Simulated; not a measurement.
Ca₂As₃: competing structures

All numbers below come from DFT PBE, scalar-relativistic, plane waves, PAW. All cells share a 420 eV cutoff and Γ-centred k meshes spaced at most 0.3 Å⁻¹ (0.19 for metals, 2π included).

These are static lattice energies at zero pressure. Only the structures computed here compete, so a lower one can exist. The k mesh leaves about 4 meV/atom of noise in metals. No run is spin-polarised.

```csv
#,started from,space group,atoms,V (Å³/atom),ΔE (meV/atom),gap on mesh (eV)
1,database cell,P2/c (No. 13),40,24.2,0,0.18
2,"A-type sesquioxide type, changed",P-3m1 (No. 164),5,27.2,116,0.00
```

The lowest structure: Space group P2/c (No. 13), monoclinic, a = 12.016 Å, b = 5.853 Å, c = 18.155 Å, β = 130.6°. Around Ca on Wyckoff site g (4 atoms of the primitive cell) lie 8 As at 3.05–3.34 Å; Ca on Wyckoff site g (4 atoms of the primitive cell) is coordinated by 7 As at 3.00–3.17 Å and 1 As at 3.36 Å; Ca on Wyckoff site g (4 atoms of the primitive cell) has 7 As at 3.02–3.13 Å and 1 As at 3.39 Å (next As at 3.56 Å); Ca on Wyckoff site e (2 atoms of the primitive cell) is coordinated by 8 As at 3.07–3.23 Å; around Ca on Wyckoff site f (2 atoms of the primitive cell) lie 8 As at 2.94–3.25 Å, 2 As at 3.46 Å and 4 Ca at 3.76–3.84 Å (next Ca at 4.19 Å). Its energy against the elements is -0.885 eV/atom. Energies over the elements count from the lowest elemental structures computed at the same level, with no empirical corrections.

```cif
data_structure
_symmetry_space_group_name_H-M 'P2/c'
_symmetry_Int_Tables_number 13
_cell_length_a 12.0158
_cell_length_b 5.8531
_cell_length_c 18.1552
_cell_angle_alpha 90.000
_cell_angle_beta 130.650
_cell_angle_gamma 90.000
_cell_volume 968.75
loop_
_atom_site_label
_atom_site_type_symbol
_atom_site_symmetry_multiplicity
_atom_site_Wyckoff_symbol
_atom_site_fract_x
_atom_site_fract_y
_atom_site_fract_z
_atom_site_occupancy
Ca1 Ca 4 g 0.62432 0.75394 0.99908 1
Ca2 Ca 4 g 0.86671 0.74108 0.49096 1
Ca3 Ca 4 g 0.24127 0.45152 0.24922 1
Ca4 Ca 2 e 0.00000 0.03895 0.25000 1
Ca5 Ca 2 f 0.50000 0.08755 0.25000 1
As1 As 4 g 0.07494 0.45435 0.84188 1
As2 As 4 g 0.28631 0.26769 0.42258 1
As3 As 4 g 0.45126 0.60041 0.16435 1
As4 As 4 g 0.84207 0.95010 0.32853 1
As5 As 4 g 0.81116 0.77399 0.92180 1
As6 As 4 g 0.60500 0.90114 0.15445 1
```

The second: Space group P-3m1 (No. 164), trigonal, a = 4.330 Å, c = 8.387 Å. Ca is coordinated by 3 As at 2.91 Å, 1 As at 3.12 Å and 3 As at 3.39 Å; around As on Wyckoff site a (1 atom of the primitive cell) lie 6 Ca at 2.91 Å; As on Wyckoff site d (2 atoms of the primitive cell) has 3 As at 2.63 Å, 1 Ca at 3.12 Å and 3 Ca at 3.39 Å.

Timing: 6 of the runs behind this needed 3.1 s to 21 min of wall time each (median 13 s), on 1 to 8 threads of Arm Neoverse V1 or Intel Xeon 6975P-C (Granite Rapids), where recorded. Launch command of the longest: `dft run input.yaml --threads 8 --pin off --max-ram 20480MiB --backend cpu --events-out ev --progress --plain --runs-dir out`. Some hosts were shared, and the program was a development build.
